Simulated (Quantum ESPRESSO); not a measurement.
# ZrO2 (P2_1/c) in Quantum ESPRESSO: a series of runs

Runs on ZrO2. Level: PBE. Tasks: band structure, single point, equation of state.

Everything below comes from runs of Quantum ESPRESSO 7.5. Logs are shortened: lines on timing, memory, paths and dates and some standing lists are left out, and cuts for length are marked.

**The experiment to reproduce.**

From “The Role of Oxygen Vacancies in Phase Transition and the Optical Absorption Properties within Nanocrystalline ZrO2”, 2024, pmc:11173411, for a bulk crystal of ZrO2: band gap 5.83 eV (direct).

How close the calculation comes is told below.

### 1 The structure

The structure is monoclinic, space group P2_1/c (No. 14). The conventional cell has a = 5.149 Å, b = 5.202 Å, c = 5.323 Å, α = 90.00°, β = 99.16°, γ = 90.00°. Around Zr (site symmetry 1) lie 7 O at 2.05 to 2.27 Å. O (site symmetry 1) has 3 Zr at 2.05 to 2.16 Å as nearest neighbours. Around O (site symmetry 1) lie 4 Zr at 2.15 to 2.27 Å.

### 2 Band structure, PBE

The input, pw.in:

```
&CONTROL
  calculation = 'scf'
  prefix = 'pwscf'
  outdir = './tmp'
  pseudo_dir = './pseudo'
  tprnfor = .true.
  tstress = .true.
  disk_io = 'low'
/
&SYSTEM
  ibrav = 0
  A = 5.1487
  nat = 12
  ntyp = 2
  ecutwfc = 55
  ecutrho = 440
  nbnd = 62
  occupations = 'smearing'
  smearing = 'fd'
  degauss = 0.00367493
/
&ELECTRONS
  conv_thr = 2.4d-09
  electron_maxstep = 120
  mixing_beta = 0.5
/
ATOMIC_SPECIES
Zr    91.2240 Zr_pbe_v1.uspp.F.UPF
O     15.9990 O.pbe-n-kjpaw_psl.0.1.UPF
CELL_PARAMETERS alat
   1.0000000000    0.0000000000    0.0000000000
   0.0000000000    1.0104103949    0.0000000000
  -0.1646555061    0.0000000000    1.0206768222
ATOMIC_POSITIONS alat
Zr     0.1594592462    0.4650919048    0.7236598669
Zr     0.5935574947    0.9702971022    0.8073553664
Zr     0.6758852477    0.5453184901    0.2970169553
Zr     0.2417869992    0.0401132927    0.2133214558
O     -0.0699479548    0.1702541515    0.8637987946
O      0.8229646957    0.6754593490    0.6672164387
O      0.9052924487    0.8401562433    0.1568780276
O      0.0123797982    0.3349510459    0.3534603835
O      0.2877693285    0.7518463748    0.9994467443
O      0.4652474124    0.2466411774    0.5315684890
O      0.5475751655    0.2585640200    0.0212300779
O      0.3700970815    0.7637692175    0.4891083332
K_POINTS automatic
5 5 5 0 0 0
```

The input, bands.in:

```
&CONTROL
  calculation = 'bands'
  prefix = 'pwscf'
  outdir = './tmp'
  pseudo_dir = './pseudo'
  disk_io = 'low'
  verbosity = 'high'
/
&SYSTEM
  ibrav = 0
  A = 5.1487
  nat = 12
  ntyp = 2
  ecutwfc = 55
  ecutrho = 440
  nbnd = 62
  occupations = 'smearing'
  smearing = 'fd'
  degauss = 0.00367493
/
&ELECTRONS
  conv_thr = 1d-08
  electron_maxstep = 120
  mixing_beta = 0.5
  diago_full_acc = .true.
/
ATOMIC_SPECIES
Zr    91.2240 Zr_pbe_v1.uspp.F.UPF
O     15.9990 O.pbe-n-kjpaw_psl.0.1.UPF
CELL_PARAMETERS alat
   1.0000000000    0.0000000000    0.0000000000
   0.0000000000    1.0104103949    0.0000000000
  -0.1646555061    0.0000000000    1.0206768222
ATOMIC_POSITIONS alat
Zr     0.1594592462    0.4650919048    0.7236598669
Zr     0.5935574947    0.9702971022    0.8073553664
Zr     0.6758852477    0.5453184901    0.2970169553
Zr     0.2417869992    0.0401132927    0.2133214558
O     -0.0699479548    0.1702541515    0.8637987946
O      0.8229646957    0.6754593490    0.6672164387
O      0.9052924487    0.8401562433    0.1568780276
O      0.0123797982    0.3349510459    0.3534603835
O      0.2877693285    0.7518463748    0.9994467443
O      0.4652474124    0.2466411774    0.5315684890
O      0.5475751655    0.2585640200    0.0212300779
O      0.3700970815    0.7637692175    0.4891083332
K_POINTS crystal
60
 0.0000000000  0.0000000000  0.0000000000 1
 0.0000000000  0.0000000000  0.0833333333 1
 0.0000000000  0.0000000000  0.1666666667 1
 0.0000000000  0.0000000000  0.2500000000 1
 0.0000000000  0.0000000000  0.3333333333 1
 0.0000000000  0.0000000000  0.4166666667 1
 0.0000000000  0.0000000000  0.5000000000 1
-0.0867972206  0.0000000000  0.5142916403 1
-0.1735944412  0.0000000000  0.5285832806 1
-0.2603916618  0.0000000000  0.5428749209 1
-0.3471888824  0.0000000000  0.5571665611 1
-0.4339861030  0.0000000000  0.5714582014 1
-0.5000000000  0.0000000000  0.5000000000 1
-0.5000000000  0.0833333333  0.5000000000 1
-0.5000000000  0.1666666667  0.5000000000 1
-0.5000000000  0.2500000000  0.5000000000 1
-0.5000000000  0.3333333333  0.5000000000 1
-0.5000000000  0.4166666667  0.5000000000 1
-0.5000000000  0.5000000000  0.5000000000 1
-0.5660138970  0.5000000000  0.4285417986 1
-0.5528111176  0.5000000000  0.3428334389 1
-0.5396083382  0.5000000000  0.2571250791 1
-0.5264055588  0.5000000000  0.1714167194 1
-0.5132027794  0.5000000000  0.0857083597 1
-0.5000000000  0.5000000000  0.0000000000 1
-0.5000000000  0.4285714286  0.0000000000 1
-0.5000000000  0.3571428571  0.0000000000 1
-0.5000000000  0.2857142857  0.0000000000 1
-0.5000000000  0.2142857143  0.0000000000 1
-0.5000000000  0.1428571429  0.0000000000 1
-0.5000000000  0.0714285714  0.0000000000 1
-0.5000000000  0.0000000000  0.0000000000 1
-0.5110023162  0.0000000000  0.0714236331 1
-0.5220046323  0.0000000000  0.1428472662 1
-0.5330069485  0.0000000000  0.2142708993 1
-0.5440092647  0.0000000000  0.2856945324 1
-0.5550115808  0.0000000000  0.3571181655 1
-0.5660138970  0.0000000000  0.4285417986 1
-0.4339861030  0.5000000000  0.5714582014 1
-0.3616550858  0.5000000000  0.5595485012 1
-0.2893240687  0.5000000000  0.5476388009 1
-0.2169930515  0.5000000000  0.5357291007 1
-0.1446620343  0.5000000000  0.5238194005 1
-0.0723310172  0.5000000000  0.5119097002 1
 0.0000000000  0.5000000000  0.5000000000 1
 0.0000000000  0.5000000000  0.4285714286 1
 0.0000000000  0.5000000000  0.3571428571 1
 0.0000000000  0.5000000000  0.2857142857 1
 0.0000000000  0.5000000000  0.2142857143 1
 0.0000000000  0.5000000000  0.1428571429 1
 0.0000000000  0.5000000000  0.0714285714 1
 0.0000000000  0.5000000000  0.0000000000 1
 0.0000000000  0.0000000000  0.5000000000 1
 0.0000000000  0.0714285714  0.5000000000 1
 0.0000000000  0.1428571429  0.5000000000 1
 0.0000000000  0.2142857143  0.5000000000 1
 0.0000000000  0.2857142857  0.5000000000 1
 0.0000000000  0.3571428571  0.5000000000 1
 0.0000000000  0.4285714286  0.5000000000 1
 0.0000000000  0.5000000000  0.5000000000 1
```

Potentials or basis: SSSP 1.3 efficiency PBE.

Run with:

```sh
OMP_NUM_THREADS=1 mpirun -n 2 pw.x -nk 2 -in pw.in > pw.out
OMP_NUM_THREADS=1 mpirun -n 2 pw.x -nk 2 -in bands.in > bands.out
```

pw.out:

```text
This program is part of the open-source Quantum ESPRESSO suite
     for quantum simulation of materials; please cite
         "P. Giannozzi et al., J. Phys.:Condens. Matter 21 395502 (2009);
         "P. Giannozzi et al., J. Phys.:Condens. Matter 29 465901 (2017);
         "P. Giannozzi et al., J. Chem. Phys. 152 154105 (2020);
     in publications or presentations arising from this work. More details at

     file O.pbe-n-kjpaw_psl.0.1.UPF: wavefunction(s)  2P renormalized
     Message from routine setup:
     using ibrav=0 with symmetry is DISCOURAGED, use correct ibrav instead

     K-points division:     npool     =       2
     Subspace diagonalization in iterative solution of the eigenvalue problem:
     a serial algorithm will be used

     G-vector sticks info
     --------------------
     sticks:   dense  smooth     PW     G-vecs:    dense   smooth      PW
     Sum        3349    1675    481               148037    52381    7899

     Using Slab Decomposition

     bravais-lattice index     =            0
     lattice parameter (alat)  =       9.7296  a.u.
     unit-cell volume          =     949.8946 (a.u.)^3
     number of atoms/cell      =           12
     number of atomic types    =            2
     number of electrons       =        96.00
     number of Kohn-Sham states=           62
     kinetic-energy cutoff     =      55.0000  Ry
     charge density cutoff     =     440.0000  Ry
     scf convergence threshold =      2.4E-09
     mixing beta               =       0.5000
     number of iterations used =            8  plain     mixing
     Exchange-correlation= SLA  PW   PBX  PBC
                           (   1   4   3   4   0   0   0)

     celldm(1)=   9.729633  celldm(2)=   0.000000  celldm(3)=   0.000000
     celldm(4)=   0.000000  celldm(5)=   0.000000  celldm(6)=   0.000000

     crystal axes: (cart. coord. in units of alat)
               a(1) = (   1.000000   0.000000   0.000000 )
               a(2) = (   0.000000   1.010410   0.000000 )
               a(3) = (  -0.164656   0.000000   1.020677 )

     reciprocal axes: (cart. coord. in units 2 pi/alat)
               b(1) = (  1.000000 -0.000000  0.161320 )
               b(2) = (  0.000000  0.989697 -0.000000 )
               b(3) = (  0.000000  0.000000  0.979742 )

     PseudoPot. # 1 for Zr read from file:
     Zr_pbe_v1.uspp.F.UPF
     Pseudo is Ultrasoft + core correction, Zval = 12.0
     Generated by new atomic code, or converted to UPF format
     Using radial grid of  887 points,  6 beta functions with:
                l(1) =   0
                l(2) =   0
                l(3) =   1
                l(4) =   1
                l(5) =   2
                l(6) =   2
     Q(r) pseudized with  6 coefficients,  rinner =    1.200   1.200   1.200
                                                       1.200   1.200

     PseudoPot. # 2 for O  read from file:
     O.pbe-n-kjpaw_psl.0.1.UPF
     Pseudo is Projector augmented-wave + core cor, Zval =  6.0
     Generated using "atomic" code by A. Dal Corso  v.5.0.99 svn rev. 10869
     Shape of augmentation charge: BESSEL
     Using radial grid of 1095 points,  4 beta functions with:
                l(1) =   0
                l(2) =   0
                l(3) =   1
                l(4) =   1
     Q(r) pseudized with 0 coefficients

     atomic species   valence    mass     pseudopotential
     Zr               12.00    91.22400     Zr( 1.00)
     O                 6.00    15.99900     O ( 1.00)

      4 Sym. Ops., with inversion, found ( 2 have fractional translation)

   Cartesian axes

     site n.     atom                  positions (alat units)
         1        Zr     tau(   1) = (   0.1594592   0.4650919   0.7236599  )
         2        Zr     tau(   2) = (   0.5935575   0.9702971   0.8073554  )
         3        Zr     tau(   3) = (   0.6758852   0.5453185   0.2970170  )
         4        Zr     tau(   4) = (   0.2417870   0.0401133   0.2133215  )
         5        O      tau(   5) = (  -0.0699480   0.1702542   0.8637988  )
[... 18 lines left out ...]
        k(   39) = (   0.4000000   0.3958787  -0.1314204), wk =   0.0640000

     Dense  grid:   148037 G-vectors     FFT dimensions: (  72,  72,  72)

     Smooth grid:    52381 G-vectors     FFT dimensions: (  45,  48,  48)

     Check: negative core charge=   -0.000001

     Initial potential from superposition of free atoms

     starting charge      95.9914, renormalised to      96.0000

     negative rho (up, down):  2.430E-01 0.000E+00
     Starting wfcs are   84 randomized atomic wfcs
     Checking if some PAW data can be deallocated...

     Self-consistent Calculation

     iteration #  1     ecut=    55.00 Ry     beta= 0.50
     Davidson diagonalization with overlap
     ethr =  1.00E-02,  avg # of iterations =  2.0

     negative rho (up, down):  2.506E-01 0.000E+00

     total energy              =    -730.12526733 Ry
     estimated scf accuracy    <       4.39171676 Ry

     iteration #  2     ecut=    55.00 Ry     beta= 0.50
     Davidson diagonalization with overlap
     ethr =  4.57E-03,  avg # of iterations =  3.2
[... 78 lines left out ...]
     iteration # 11     ecut=    55.00 Ry     beta= 0.50
     Davidson diagonalization with overlap
     ethr =  1.33E-10,  avg # of iterations =  3.3

     negative rho (up, down):  2.604E-01 0.000E+00

     End of self-consistent calculation

          k = 0.0000 0.0000 0.0000 (  6573 PWs)   bands (ev):

   -36.9150 -36.8533 -36.8451 -36.8450 -15.5627 -15.5030 -15.4960 -15.1546
   -15.0716 -15.0146 -14.9572 -14.9253 -14.8877 -14.8539 -14.8117 -14.7363
    -6.9872  -6.0095  -5.8466  -5.7565  -5.1898  -5.1129  -4.9015  -4.7974
     5.6088   5.6130   6.0670   6.2125   6.2168   6.5639   7.4071   7.5660
     7.8391   8.0335   8.0860   8.1449   8.7429   8.7882   8.8380   8.8820
     8.9921   9.4360   9.5283   9.8137  10.0349  10.1288  10.4130  10.6294
    14.6639  15.0074  15.2844  15.5570  15.6401  16.0351  16.1329  16.4419
    16.4901  17.0203  17.1000  17.1606  17.4412  17.5957
[... 410 lines left out ...]
   -36.8831 -36.8729 -36.8529 -36.8495 -15.4989 -15.4646 -15.3942 -15.3277
   -15.1275 -15.0272 -14.9548 -14.9177 -14.8679 -14.8493 -14.8173 -14.7945
    -6.3414  -6.1109  -5.8643  -5.8140  -5.2685  -5.2313  -4.9856  -4.9656
     6.1517   6.3028   6.5168   6.5401   6.6772   6.9113   7.0683   7.1087
     7.5153   7.8627   8.0070   8.3086   8.3626   8.4332   8.7815   9.0166
     9.0859   9.3441   9.4248   9.4461   9.7017   9.7619   9.8750   9.9946
    14.7875  14.9151  15.1816  15.4138  15.8729  15.9253  16.0608  16.1925
    16.4319  16.6374  17.2071  17.4738  17.7847  17.8621

     the Fermi energy is    11.8331 ev

!    total energy              =    -731.81988347 Ry
     estimated scf accuracy    <          1.2E-09 Ry
     smearing contrib. (-TS)   =      -0.00000000 Ry
     internal energy E=F+TS    =    -731.81988347 Ry

     The total energy is F=E-TS. E is the sum of the following terms:
     one-electron contribution =    -129.79383602 Ry
     hartree contribution      =     122.57344188 Ry
     xc contribution           =    -131.43146560 Ry
     ewald contribution        =    -517.07694917 Ry
     one-center paw contrib.   =     -76.09107456 Ry

     convergence has been achieved in  11 iterations

     negative rho (up, down):  2.604E-01 0.000E+00

     Forces acting on atoms (cartesian axes, Ry/au):

     atom    1 type  1   force =    -0.00051753   -0.00436949    0.00319394
     atom    2 type  1   force =     0.00051753   -0.00436949   -0.00319394
     atom    3 type  1   force =     0.00051753    0.00436949   -0.00319394
     atom    4 type  1   force =    -0.00051753    0.00436949    0.00319394
     atom    5 type  2   force =    -0.00195384    0.00050180   -0.00293359
     atom    6 type  2   force =     0.00195384    0.00050180    0.00293359
     atom    7 type  2   force =     0.00195384   -0.00050180    0.00293359
     atom    8 type  2   force =    -0.00195384   -0.00050180   -0.00293359
     atom    9 type  2   force =    -0.00109416   -0.00434647   -0.00135822
     atom   10 type  2   force =     0.00109416   -0.00434647    0.00135822
     atom   11 type  2   force =     0.00109416    0.00434647    0.00135822
     atom   12 type  2   force =    -0.00109416    0.00434647   -0.00135822

     Total force =     0.016021     Total SCF correction =     0.000092

     Computing stress (Cartesian axis) and pressure

     negative rho (up, down):  2.604E-01 0.000E+00
          total   stress  (Ry/bohr**3)                   (kbar)     P=       44.11
   0.00028973   0.00000000  -0.00002365           42.62        0.00       -3.48
   0.00000000   0.00032283   0.00000000            0.00       47.49        0.00
  -0.00002365   0.00000000   0.00028703           -3.48        0.00       42.22

=------------------------------------------------------------------------------=
   JOB DONE.
=------------------------------------------------------------------------------=
```

It took 7.3 min on 2 MPI ranks of Arm Neoverse V1, shared host; peak memory 0.94 GiB.

Results:

```yaml
Free_energy: -9956.9168 eV
Pressure: 4.4 GPa
Largest_force: 0.140 eV/Å
Band_gap_on_the_k_mesh: 3.69 eV, indirect (least direct gap 3.74 eV)
Band_gap_along_the_path: 3.67 eV, indirect (least direct gap 3.72 eV)
```

Forces in eV/Å, atoms in the order of the input:
```
Zr  -0.013 -0.112  0.082
Zr   0.013 -0.112 -0.082
Zr   0.013  0.112 -0.082
Zr  -0.013  0.112  0.082
O   -0.050  0.013 -0.075
O    0.050  0.013  0.075
O    0.050 -0.013  0.075
O   -0.050 -0.013 -0.075
O   -0.028 -0.112 -0.035
O    0.028 -0.112  0.035
O    0.028  0.112  0.035
O   -0.028  0.112 -0.035
```

Stress tensor (GPa, compression positive):
```
 4.26  0.00 -0.35
 0.00  4.75  0.00
-0.35  0.00  4.22
```

Levels at the corners of the path, in eV from the valence-band top:
```csv
point,band 46,band 47,band 48,band 49,band 50,band 51
Γ,-0.50,-0.22,0.00,4.03,4.38,4.65
Y,-0.75,-0.46,-0.46,4.26,4.26,4.54
H,-0.72,-0.62,-0.33,3.79,3.96,4.84
C,-0.93,-0.47,-0.47,3.86,3.86,4.90
E,-1.00,-0.69,-0.69,4.10,4.10,4.63
M1,-0.99,-0.68,-0.68,4.11,4.11,4.65
A,-0.93,-0.56,-0.56,4.30,4.30,4.62
X,-0.55,-0.42,-0.07,3.67,4.54,4.58
H1,-0.72,-0.62,-0.33,3.79,3.96,4.84
M,-0.99,-0.68,-0.68,4.11,4.11,4.65
D,-0.88,-0.64,-0.64,4.37,4.37,4.52
Z,-0.82,-0.43,-0.43,4.52,4.52,4.90
Y,-0.75,-0.46,-0.46,4.26,4.26,4.54
D,-0.88,-0.64,-0.64,4.37,4.37,4.52
```

Caveat: some levels on the path didn't converge.

[end of part 1 of 2]
